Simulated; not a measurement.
## How far is PAW off for BN?

```
B N
1.0
     2.53600    0.00000    0.00000
    -1.26800    2.19624    0.00000
     0.00000    0.00000    4.19900
B N
2 2
Direct
  0.66667 0.33333 0.00000
  0.33333 0.66667 0.50000
  0.66667 0.33333 0.37500
  0.33333 0.66667 0.87500
```

Atom numbers follow the list: B1, B2, N3, N4.

The conventional cell has a = 2.536 Å, b = 2.536 Å, c = 4.199 Å, α = 90.00°, β = 90.00°, γ = 120.00°. Around B (atom 1) lie 4 N at 1.56 to 1.57 Å. N (atom 3) is surrounded by 4 B at 1.56 to 1.57 Å.

The geometry is COD entry 9011660, unchecked; take it as a test cell. Its inner coordinates are ideal values, not refined ones.

All numbers are computed: DFT, PBE, PAW with the program's default frozen-core files, scalar-relativistic; DFT, PBE, all-electron PAW with datasets made for the crystal, scalar-relativistic; DFT, PBE, all-electron LAPW, scalar-relativistic.

For PAW: a Γ-centred 11×11×6 k mesh, Fermi–Dirac smearing of 0.02 eV, cutoff 420 eV, no spin polarisation. The crystal-made all-electron datasets (AE datasets) take a cutoff of 540 eV at this cell. LAPW targets a basis error of 1 meV/atom. The runs share mesh, smearing and spin set-up. Plane-wave (PAW) pressures include the program's estimate of the Pulay term.

Stress and pressure are positive in compression.

Levels count from the top of the valence band.

```json
{"quantity": "pressure (GPa)", "PAW": "7.98", "AE datasets": "7.99", "LAPW": "7.99"}
{"quantity": "stress xx (GPa)", "PAW": "8.36", "AE datasets": "8.37", "LAPW": "8.37"}
{"quantity": "stress zz (GPa)", "PAW": "7.22", "AE datasets": "7.22", "LAPW": "7.22"}
{"quantity": "force on B1, z (eV/Å)", "PAW": "0.055", "AE datasets": "0.055", "LAPW": "0.055"}
{"quantity": "force on N3, z (eV/Å)", "PAW": "-0.055", "AE datasets": "-0.055", "LAPW": "-0.055"}
{"quantity": "band gap (eV)", "PAW": "5.218", "AE datasets": "5.208", "LAPW": "5.208"}
{"quantity": "highest filled level at A (eV)", "PAW": "-1.181", "AE datasets": "-1.182", "LAPW": "-1.182"}
{"quantity": "lowest empty level at A (eV)", "PAW": "9.614", "AE datasets": "9.621", "LAPW": "9.621"}
{"quantity": "highest filled level at M (eV)", "PAW": "-2.143", "AE datasets": "-2.142", "LAPW": "-2.142"}
{"quantity": "lowest empty level at M (eV)", "PAW": "6.784", "AE datasets": "6.779", "LAPW": "6.779"}
{"quantity": "highest filled level at K (eV)", "PAW": "-5.449", "AE datasets": "-5.450", "LAPW": "-5.450"}
{"quantity": "lowest empty level at K (eV)", "PAW": "5.218", "AE datasets": "5.208", "LAPW": "5.208"}
```

PAW's pressure differs from the LAPW value by about 0.01 GPa or less. Datasets made for the crystal and LAPW share parts of one code, so their agreement isn't an independent check.

Time and hardware: 3 timed runs behind this (inputs of 4 atoms) took 23 to 37 s of wall time each, on one thread (processor not recorded). The program was a development build.
